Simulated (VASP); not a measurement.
# TiSe₂: options of its dispersion term

TiSe₂, P-3m1 (no. 164), 3 atoms in the cell. PBE with TS; PAW potentials Se, Ti_sv (PBE set). VASP 6.6.1.

Wanted: energy within 2 meV/atom; pressure within 0.1 GPa.

POSCAR:
```
TiSe2
1.0
    3.5360000000      0.0000000000      0.0000000000
   -1.7680000000      3.0622658278      0.0000000000
    0.0000000000      0.0000000000      6.0040000000
Se Ti
2 1
Direct
    0.6666666667      0.3333333333      0.7448000000
    0.3333333333      0.6666666667      0.2552000000
    0.0000000000      0.0000000000      0.0000000000
```

## Inputs of the Tkatchenko-Scheffler term

| Inputs of the Tkatchenko-Scheffler term | Energy less reference (meV/atom) | Pressure (GPa) | SCF iterations | Time (s) |
|---|---|---|---|---|
| default | 0.0 | -0.39 | 16 | 20 |
| VDW_RADIUS = 15 | 6.6 | -0.30 | 16 | 20 |
| VDW_RADIUS = 100 | -0.2 | -0.40 | 16 | 19 |
| VDW_SR = 0.9 | -41.6 | -0.36 | 16 | 19 |
| VDW_D = 15.0 | -22.1 | -0.48 | 16 | 20 |
| VDW_ALPHA = 25.000 98.000, VDW_C6AU = 210.000 1044.000 | 0.0 | -0.39 | 16 | 20 |
| VDW_ALPHA = 25.000 98.000, VDW_C6AU = 231.000 1148.400 | -27.5 | -0.60 | 16 | 20 |

## Question

For each series: keep the first row unless others stay within half of the tolerance and take at least 30 % less time, and then take the fastest.

## Answer

- inputs of the Tkatchenko-Scheffler term: default

## The input

INCAR:
```
  PREC = Accurate
  ENCUT = 520
  EDIFF = 1E-7
  ISMEAR = 0
  SIGMA = 0.02
  LREAL = False
  LASPH = True
  ALGO = Normal
  NELM = 100
  ISIF = 2
  LWAVE = False
  LCHARG = False
  IVDW = 2
```

KPOINTS:
```
k-points
0
Gamma
  6 6 3
```

Commands:
```
cat potpaw_PBE.64/Se/POTCAR potpaw_PBE.64/Ti_sv/POTCAR > POTCAR
mpirun -np 1 vasp_std > vasp.out
```

Limits: the k mesh, the cutoff and the smearing weren't tested, and some of these options change the model, not its accuracy.

The chosen input took VASP 6.6.1 20 s on 1 core (AMD EPYC 9R45 (Zen 5)), a shared host.
